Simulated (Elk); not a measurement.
Density of states of NdTe

```cif
data_structure
_symmetry_space_group_name_H-M 'Fm-3m'
_symmetry_Int_Tables_number 225
_cell_length_a 6.3646
_cell_length_b 6.3646
_cell_length_c 6.3646
_cell_angle_alpha 90.000
_cell_angle_beta 90.000
_cell_angle_gamma 90.000
_cell_volume 257.82
loop_
_atom_site_label
_atom_site_type_symbol
_atom_site_symmetry_multiplicity
_atom_site_Wyckoff_symbol
_atom_site_fract_x
_atom_site_fract_y
_atom_site_fract_z
_atom_site_occupancy
Nd1 Nd 4 a 0.00000 0.00000 0.00000 1
Te1 Te 4 b 0.50000 0.00000 0.00000 1
```

The runs use the primitive cell with vectors (0.000, 3.182, 3.182), (3.182, 0.000, 3.182), (3.182, 3.182, 0.000) Å, to which the k mesh refers.

Structure from Materials Project entry mp-570 (possibly hypothetical), not relaxed further.

Semilocal functionals without a Hubbard term describe localised f shells poorly; where the shell is localised, the real material differs.

Runs of this kind can end on a higher state of the open shell or of the magnetic order, so this needn't be the ground state of the method.

Spin–orbit coupling is left out, though it moves levels of the heavy atoms by tenths of an eV or more.

These are results of DFT, PBE, all-electron APW+lo, Dirac cores, scalar-relativistic bands (Elk 11.2.3 with local patches), not measurements.

Numerical set-up: a Γ-centred 8×8×8 k mesh, Fermi–Dirac smearing of 0.0816 eV, R·Kmax = 8 on the mean sphere radius, lmax = 10, spin-polarised from start moments Nd1 up, ending with a cell moment of 3.73 μB; no run of a second program bears this one out, and levels, gaps and moments can depend on Elk's basis and start.

(1) Which of the resolved shells contributes most within 0.3 eV of the Fermi level?

(2) Where is the centre of the filled Nd f states between -15 eV and the top of the filled states?

(3) Tabulate the density of states.

Answers

(1) Nd f, with 85 % of all states there; Nd d follows with 3 %.

(2) -0.48 eV from the Fermi level.

(3) States per eV and cell, averaged over 0.6 eV, from -5.5 to 3.5 eV, with energies (bin centres) from the Fermi level; empty bins are left out. The partial columns, the largest 3 alone, are parts inside the muffin-tin spheres by angular momentum, or the part between the spheres (interstitial), summed over atoms of an element and both spins.
```tsv
E (eV)	spin-up	spin-down	Nd f	interstitial	Nd d
-5.3	0.04	0.00	0.00	0.02	0.00
-4.8	0.60	0.34	0.00	0.49	0.04
-4.2	0.88	0.97	0.01	0.93	0.08
-3.6	1.66	1.18	0.03	1.26	0.23
-3.0	1.69	2.09	0.07	1.58	0.30
-2.4	0.32	0.59	0.04	0.36	0.05
-1.9	0.01	0.03	0.00	0.01	0.00
-1.3	0.04	0.00	0.01	0.02	0.01
-0.7	3.11	0.03	2.72	0.29	0.10
-0.1	5.23	0.21	4.68	0.50	0.18
0.5	4.02	0.53	3.64	0.54	0.25
1.0	1.10	0.93	0.75	0.70	0.43
1.6	0.98	3.69	2.97	0.88	0.64
2.2	1.65	5.65	4.79	1.16	1.06
2.8	1.72	4.21	3.11	1.14	1.30
3.3	1.68	2.32	0.51	1.33	1.65
```

Time and hardware: the Elk run behind this (2 atoms in its input) took 3.8 min of wall time on one thread (processor not recorded).
